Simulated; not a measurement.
AlGaP2:

```
Ga P Al
1.0
     3.86549    0.00000    0.00000
     0.00000    3.86549    0.00000
     0.00000    0.00000    5.45561
Ga P Al
1 2 1
Direct
  0.00000 0.00000 0.00000
  0.50000 0.00000 0.74961
  0.00000 0.50000 0.25039
  0.50000 0.50000 0.50000
```

The cell comes from a database or a generator and needn't be the stable form of this composition.

| Quantity | Value |
| --- | --- |
| Program | unnamed code |
| Task | single point |
| Functional | PBE |
| Potentials or basis | built-in PAW |
| Cutoff | 420 eV (not typed: the program's choice for these potentials) |
| k mesh | 7 × 7 × 5 |
| Occupations | fermi-dirac, width 0.05 eV |
| Spin | no spin polarisation |

On this cell: pressure 2.1 GPa; largest force 0.052 eV/Å; band gap on the k mesh 1.63 eV, indirect (least direct gap 1.69 eV).

The same run follows on a disturbed copy (atoms moved at random, drawn with an rms of 0.05 Å):

```
Ga P Al
1.0
     3.86549    0.00000    0.00000
     0.00000    3.86549    0.00000
     0.00000    0.00000    5.45561
Ga P Al
1 2 1
Direct
  0.00710 0.00798 0.00707
  0.49866 0.98765 0.74975
  0.99556 0.50785 0.25224
  0.50500 0.50636 0.49885
```

Q: What changes?

A: The energy moves by +12.7 meV/atom; pressure 2.2 GPa; largest force 0.875 eV/Å; band gap on the k mesh 1.46 eV, indirect (least direct gap 1.58 eV).

Forces on the atoms (eV/Å):
```
Ga  -0.282 -0.084 -0.450
P    0.270  0.814  0.174
P    0.409 -0.055  0.064
Al  -0.396 -0.675  0.212
```

Stress tensor (GPa, compression positive):
```
 1.87 -0.04 -1.09
-0.04  2.53  1.14
-1.09  1.14  2.28
```

Caveats: odd divisions of the mesh miss points on the zone boundary, where band edges often lie, so the gap on the mesh can be too wide.

A k mesh can miss the band edges.

Of two timed runs behind this (PBE single point; inputs of 4 atoms), the shorter took 4.4 s of wall time and the longer 11 s, on 2 threads of Intel Xeon at 2.7 GHz. Launch command: `dft run input.yaml --threads 2 --pin off --max-ram 5120MiB --backend cpu --events-out ev --progress --plain --runs-dir out`. The hosts were shared with other jobs. The program was a development build.
